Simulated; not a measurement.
**BaGaBO3F2: 71Ga NMR of the central transition**

Cell: an entry of the Crystallography Open Database (COD), ions relaxed with PBE at fixed cell.

Space group P6_3/m (No. 176); a = 4.9070, c = 9.6200 Å, γ = 120.00°.

| site | Wyckoff | site symmetry | x | y | z |
| --- | --- | --- | --- | --- | --- |
| Ba | 2b | -3.. | 0.0000 | 0.0000 | 0.0000 |
| Ga | 2c | -6.. | 0.3333 | 0.6667 | 0.2500 |
| B | 2d | -6.. | 0.6667 | 0.3333 | 0.2500 |
| O | 6h | m.. | 0.3728 | 0.3061 | 0.2500 |
| F | 4f | 3.. | 0.3333 | 0.6667 | 0.0442 |

One atom of each set is listed.

The numbers come from a DFT calculation (PBE, plane waves and PAW, scalar-relativistic, 420 eV cutoff, Γ-centred 5×5×2 k-points, Fermi–Dirac smearing 0.02 eV).

71Ga has I = 3/2 and Q = 107.0 mb (Pyykkö 2018); at 28.2 T its Larmor frequency is ν₀ = 367.2 MHz. Only the quadrupole interaction is simulated: positions count from each site's isotropic chemical shift, and J coupling is left out, as are shift anisotropy and dipolar coupling, which fast spinning averages.

(1) Give C_Q, η, the quadrupolar product P_Q = |C_Q|(1 + η²/3)^½, the second-order isotropic shift and the breadth of the pattern (fast magic-angle spinning) for each Ga site.

## Answers

(1) 

```csv
site,first shell,C_Q (MHz),η,P_Q (MHz),δ_QIS (ppm),breadth (kHz)
Ga,"3 O at 1.87 Å, 2 F at 1.98 Å",14.2,0.00,14.2,-37.4,29.4
```

δ_QIS = −(ν_Q²/30ν₀²)[I(I+1) − 3/4](1 + η²/3) × 10⁶ ppm with ν_Q = 3|C_Q|/[2I(2I−1)]; it falls as 1/B₀² in ppm, and the breadth as 1/B₀ in kHz.

The broadest static pattern spans 71 kHz. The table holds for spinning faster than that; slower spinning leaves sidebands.

An axis of threefold or higher order runs through Ga, so V_zz lies along it and η is zero.

Timing: the run behind this (16 atoms in its input) took 37 s (wall time) on one thread of Arm Neoverse V2. The command was `dft run input.yaml --threads 1 --pin off --max-ram 2560MiB --backend cpu --events-out ev --progress --plain --runs-dir out`. The host was shared with other jobs. The program was a development build.
